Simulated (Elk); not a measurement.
O K-edge absorption of SmO

```
Sm O
1.0
     0.00000    2.51600    2.51600
     2.51600    0.00000    2.51600
     2.51600    2.51600    0.00000
Sm O
1 1
Direct
  0.00000 0.00000 0.00000
  0.50000 0.50000 0.50000
```

Atoms are numbered in the order listed.

The conventional cell has a = 5.032 Å, b = 5.032 Å, c = 5.032 Å, α = 90.00°, β = 90.00°, γ = 90.00°. Around Sm (atom 1) lie 6 O at 2.52 Å. O (atom 2) is surrounded by 6 Sm at 2.52 Å.

The geometry is COD entry 4124663, unchecked; take it as a test cell. It differs from other determinations.

Where the f shell is localised, expect the real compound to differ from this run without U.

Runs of this kind can end on a higher state of the open shell or of the magnetic order, so this needn't be the ground state of the method.

Spin–orbit coupling is left out, though it moves levels of the heavy atoms by tenths of an eV or more.

Theory: DFT, PBE, all-electron APW+lo, Dirac cores, scalar-relativistic bands in Elk 11.2.3 with local patches.

Settings: a Γ-centred 10×10×10 k mesh, Fermi–Dirac smearing of 0.272 eV, R·Kmax = 8 on the mean sphere radius, lmax = 10, spin-polarised from start moments Sm1 up, ending with a cell moment of 5.81 μB; no run of a second program bears this one out, and levels, gaps and moments can depend on Elk's basis and start.

The O 1s shell is put among the bands by a local orbital, and Im ε is summed over dipole transitions between independent particles: no core hole and no many-body shifts, Lorentzian width 0.27 eV, then smoothed by a Gaussian of σ = 0.45 eV. The mean is that of the xx, yy and zz components. Energies count from the threshold (the core level to the lowest empty state), 507 eV on the Kohn–Sham scale; measured edges lie higher. Heights depend on the basis, and the smearing of the occupations adds weight just under the threshold. Peak positions grow less certain, by 1 to 2 eV, past some 12 eV over an onset, and fine ripples come from the finite k mesh.

Intensity scaled to 100 at the maximum of the mean:

| E − threshold (eV) | mean |
| --- | --- |
| -1.4 | 4 |
| -0.7 | 8 |
| -0.1 | 16 |
| 0.5 | 27 |
| 1.2 | 46 |
| 1.8 | 68 |
| 2.4 | 80 |
| 3.1 | 90 |
| 3.7 | 93 |
| 4.3 | 87 |
| 5.0 | 81 |
| 5.6 | 77 |
| 6.2 | 78 |
| 6.9 | 90 |
| 7.5 | 100 |
| 8.1 | 94 |
| 8.8 | 76 |
| 9.4 | 56 |
| 10.0 | 49 |
| 10.7 | 46 |
| 11.3 | 41 |
| 12.0 | 32 |
| 12.6 | 28 |
| 13.2 | 27 |
| 13.9 | 30 |
| 14.5 | 31 |
| 15.1 | 28 |
| 15.8 | 21 |
| 16.4 | 16 |
| 17.0 | 16 |
| 17.7 | 21 |

Task: List the distinct peaks of the mean spectrum (prominence of 5 units or more within this range), on the full energy grid.

Result: 3.5 eV (94), 7.5 eV (100).

Run time: the Elk run behind this (2 atoms in its input) needed 4.2 min of wall time on one thread (processor not recorded).
